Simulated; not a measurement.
**CdCO3: vibrations at Γ and dielectric response**

How strongly does the known phase of CdCO3 (R-3c) with 10 atoms a cell screen an electric field, and what charges do its ions carry when they move? Which modes has it at Γ?

Program: an electronic-structure code. Linear response, PAW datasets, plane waves. (Simulation; spin polarisation is off.)

**1. Starting point**

The cell was relaxed beforehand with PBEsol.

The symmetry is R-3c (No. 167, trigonal); a = 4.942 Å, c = 16.192 Å in the conventional setting, 11.42 Å³ an atom. Near Cd stand 6 O at 2.29 Å; near C stand 3 O at 1.29 Å; near O stand 1 C at 1.29 Å.

Coordinates:

```cif
data_structure
_symmetry_space_group_name_H-M 'R-3c:H'
_symmetry_Int_Tables_number 167
_cell_length_a 4.9418
_cell_length_b 4.9418
_cell_length_c 16.1921
_cell_angle_alpha 90.000
_cell_angle_beta 90.000
_cell_angle_gamma 120.000
_cell_volume 342.46
loop_
_atom_site_label
_atom_site_type_symbol
_atom_site_symmetry_multiplicity
_atom_site_Wyckoff_symbol
_atom_site_fract_x
_atom_site_fract_y
_atom_site_fract_z
_atom_site_occupancy
Cd1 Cd 6 b 0.00000 0.00000 0.50000 1
C1 C 6 a 0.33333 0.66667 0.41667 1
O1 O 18 e 0.59440 0.66667 0.41667 1
```

**2. Zone-centre modes, PBEsol**

File input.yaml:

```yaml
crystal:
  lattice:
    - [2.470912482, 1.4265819867, 5.3973588365]
    - [-2.470912482, 1.4265819867, 5.3973588365]
    - [0.0, -2.8531639732, 5.3973588365]
  atoms:
    - { symbol: Cd, position: [0.0, 0.0, 0.0] }
    - { symbol: Cd, position: [0.5, 0.5, 0.5] }
    - { symbol: C, position: [0.25, 0.25, 0.25] }
    - { symbol: C, position: [0.75, 0.75, 0.75] }
    - { symbol: O, position: [0.5110652028, 0.9889347972, 0.25] }
    - { symbol: O, position: [0.25, 0.5110652028, 0.9889347972] }
    - { symbol: O, position: [0.9889347972, 0.25, 0.5110652028] }
    - { symbol: O, position: [0.4889347972, 0.0110652028, 0.75] }
    - { symbol: O, position: [0.75, 0.4889347972, 0.0110652028] }
    - { symbol: O, position: [0.0110652028, 0.75, 0.4889347972] }
kpoints:
  mp_grid: { grid: [6, 6, 6] }
hamiltonian:
  xc: pbesol
scf:
  occupations: { method: fixed }
phonons:
  method: dfpt
  dielectric: true
  qpoints: [[0, 0, 0]]
  rigid_motions: translations
```

The run is started by

```bash
$ dft run input.yaml --threads 4 --pin off --max-ram 9216MiB --backend cpu --events-out ev --progress --plain --runs-dir out
```

**3. Field response with r2SCAN**

File input.yaml:

```yaml
crystal:
  lattice:
    - [2.4716720928, 1.4270205482, 5.4318473025]
    - [-2.4716720928, 1.4270205482, 5.4318473025]
    - [0.0, -2.8540410962, 5.4318473025]
  atoms:
    - { symbol: Cd, position: [0.0, 0.0, 0.0] }
    - { symbol: Cd, position: [0.5, 0.5, 0.5] }
    - { symbol: C, position: [0.25, 0.25, 0.25] }
    - { symbol: C, position: [0.75, 0.75, 0.75] }
    - { symbol: O, position: [0.5101492304, 0.9898507696, 0.25] }
    - { symbol: O, position: [0.25, 0.5101492304, 0.9898507696] }
    - { symbol: O, position: [0.9898507696, 0.25, 0.5101492304] }
    - { symbol: O, position: [0.4898507696, 0.0101492304, 0.75] }
    - { symbol: O, position: [0.75, 0.4898507696, 0.0101492304] }
    - { symbol: O, position: [0.0101492304, 0.75, 0.4898507696] }
kpoints:
  mp_grid: { grid: [6, 6, 6] }
hamiltonian:
  xc: r2scan
scf:
  occupations: { method: fixed }
dielectric: {}
```

**4. Dielectric tensor and Born charges, PBE**

Edit input.yaml of step 3 so:

```diff
@@ -19,3 +19,3 @@
 hamiltonian:
-  xc: r2scan
+  xc: pbe
 scf:
```

Before running it: what results should come out? Wanted: ε∞, PBEsol at the PBEsol cell; ε∞, r2SCAN at the r2SCAN cell; ε∞, PBE at the r2SCAN cell; Born charges; optical modes; highest mode with the LO–TO term; static dielectric constant.

The runs gave:

```
                                quantity                         value
           ε∞, PBEsol at the PBEsol cell              3.72, 3.72, 2.81
           ε∞, r2SCAN at the r2SCAN cell              3.38, 3.38, 2.62
              ε∞, PBE at the r2SCAN cell              3.64, 3.64, 2.76
Born charges (mean of the diagonal), PBE  Cd +2.57, C +2.32, O -1.63 e
                           optical modes               90 to 1386 cm⁻¹
        highest mode with the LO–TO term                     1523 cm⁻¹
              static dielectric constant              10.1, 10.1, 11.1
```

What this shows: ε∞ averages 3.3 in PBE, so the refractive index well below the gap is about 1.83 at that level. PBE screens more (3.34 for PBE, 3.13 for r2SCAN), in step with its smaller gap on the mesh (2.89 and 3.47 eV). The tensor is anisotropic: its diagonal spans 2.76 to 3.64. The ions raise the dielectric constant from 3.4 to 10.4, so the lattice does most of the static screening. All zone-centre modes are real; only Γ was computed.

The gaps are Kohn-Sham values of a semilocal functional, not quasiparticle or optical gaps. Such gaps usually fall short of the measured ones.

Cost: 3 timed runs behind this took 71 s to 3 min of wall time each, on 4 threads (processor not recorded). For example: PBEsol phonon run, 3 min. The program was a development build.
